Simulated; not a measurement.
## HgPd (P4/mmm): r²SCAN against PBEsol and LDA

```
CELL_PARAMETERS angstrom
3.05270 0.00000 0.00000
0.00000 3.05270 0.00000
0.00000 0.00000 3.75348
ATOMIC_POSITIONS crystal
Hg 0.00000 0.00000 0.00000
Pd 0.50000 0.50000 0.50000
```

This cell (17.49 Å³ an atom) was relaxed by PAW under r²SCAN, and each functional gets its own cell relaxed so. Quantity: elastic moduli (Hill averages, relaxed ions; θ_D from sound speeds over directions). The structure is a database entry and needn't be the stable phase.

Runs: (1) r²SCAN, PAW on the program's default frozen-core files (fitted under PBE), scalar-relativistic; k mesh 14×14×12, strains of ±0.005, Fermi-Dirac smearing of 0.100 eV, cutoff 500 eV. (2) PBEsol, PAW on the program's default frozen-core files (fitted under PBE), scalar-relativistic; k mesh 16×16×14, strains of ±0.003, Fermi-Dirac smearing of 0.100 eV, cutoff 420 eV. (3) LDA, PAW on the program's default frozen-core files (fitted under PBE), scalar-relativistic; k mesh 14×14×12, strains of ±0.003, Fermi-Dirac smearing of 0.050 eV, cutoff 420 eV.

Under r²SCAN: B = 129 GPa, G = 32.6 GPa, C11 = 167 GPa, C33 = 149 GPa, C44 = 51.9 GPa, ν = 0.383, θ_D = 192 K.

Task: Which way does PBEsol move the volume, and by how much?

Result: a = 3.017, c = 3.726 Å, 16.96 Å³ an atom: 3.0 % smaller.

Task: What does PBEsol give for these quantities?

Result: 

| quantity | r²SCAN | PBEsol | change |
| --- | --- | --- | --- |
| B | 129 GPa | 146 GPa | +13 % |
| G | 32.6 GPa | 40.5 GPa | +24 % |
| C11 | 167 GPa | 192 GPa | +16 % |
| C33 | 149 GPa | 172 GPa | +15 % |
| C44 | 51.9 GPa | 63.8 GPa | +23 % |
| ν | 0.383 | 0.373 | -3 % |
| θ_D | 192 K | 213 K | +11 % |

Task: Which way does LDA move the volume, and by how much?

Result: a = 2.980, c = 3.702 Å, 16.43 Å³ an atom: 6.0 % smaller.

Task: What does LDA give for these quantities?

Result: 

```json
{"quantity": "B", "r²SCAN": "129 GPa", "LDA": "166 GPa", "change": "+29 %"}
{"quantity": "G", "r²SCAN": "32.6 GPa", "LDA": "48.0 GPa", "change": "+47 %"}
{"quantity": "C11", "r²SCAN": "167 GPa", "LDA": "222 GPa", "change": "+33 %"}
{"quantity": "C33", "r²SCAN": "149 GPa", "LDA": "197 GPa", "change": "+32 %"}
{"quantity": "C44", "r²SCAN": "51.9 GPa", "LDA": "71.9 GPa", "change": "+38 %"}
{"quantity": "ν", "r²SCAN": "0.383", "LDA": "0.368", "change": "-4 %"}
{"quantity": "θ_D", "r²SCAN": "192 K", "LDA": "230 K", "change": "+20 %"}
```

Known limits: frozen-core PAW files fitted under PBE, their cores solved anew for the functional of the run; responses of metals move with mesh and smearing; no spin-orbit coupling on heavy atoms; the softest shear constant rests on one k mesh, and a soft shear can herald a distortion on cooling; elastic stability says nothing of phonons or of other phases.

Wall times with 2 atoms in the input: LDA elastic-constant run, 1.9 min on one thread of Arm Neoverse V2; PBEsol elastic-constant run, 2.8 min on one thread of Intel Xeon Platinum 8375C (Ice Lake); r2SCAN elastic-constant run, 3.4 min on one thread of AMD EPYC 9R45 (Zen 5). Launch command: `dft run input.yaml --threads 1 --pin off --max-ram 2560MiB --backend cpu --events-out ev --progress --plain --runs-dir out`. Each time covers all that its run computed. The hosts were shared, so the times are rough. The program was a development build.
